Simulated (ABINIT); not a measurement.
Runs of ABINIT 10.8.3 (patched build) on TiSi. Symmetry: Amm2, No. 38, orthorhombic system. The conventional cell has a = 3.799 Å, b = 3.613 Å, c = 4.279 Å, α = 90.00°, β = 90.00°, γ = 90.00°. Ti (site symmetry mm2) is surrounded by 8 Si at 2.62 to 2.90 Å and 4 Ti at 2.80 Å. Around Si (site symmetry mm2) lie 8 Ti at 2.62 to 2.90 Å and 4 Si at 2.80 Å. The cell comes from a database or a generator and needn't be the stable form of this composition.

```csv
level,gap on the mesh (eV),pressure (GPa),largest force (eV/Å)
LDA,none,-7.5,0.03
PBEsol,none,-4.2,(a)
AM05,none,(b),0.05
BLYP,none,6.3,0.03
```

Alike in all rows: task band structure; potentials or basis JTH PAW PBE v2.0; no spin polarisation; cell as given; k mesh 7 × 10 × 10; cutoff (eV) 490; smearing fermi-dirac 0.05 eV.

Problem. Fill in the values left out.

Solution. (a) 0.04; (b) -5.0.

Caveats: the PAW data sets were made with another functional, which shifts forces and pressure a little.

A gap of «none» marks a metal or a gap under the smearing width.

Wall time of the runs with 2 atoms in the input: PBEsol band structure, 4.8 min; LDA band structure, 5 min; AM05 band structure, 5.7 min; BLYP band structure, 5.8 min. They ran on one thread of Arm Neoverse V1. Launch command: `abinit run.abi > log 2>&1`. This isn't a like-for-like benchmark. The hosts were shared, so the times are rough.
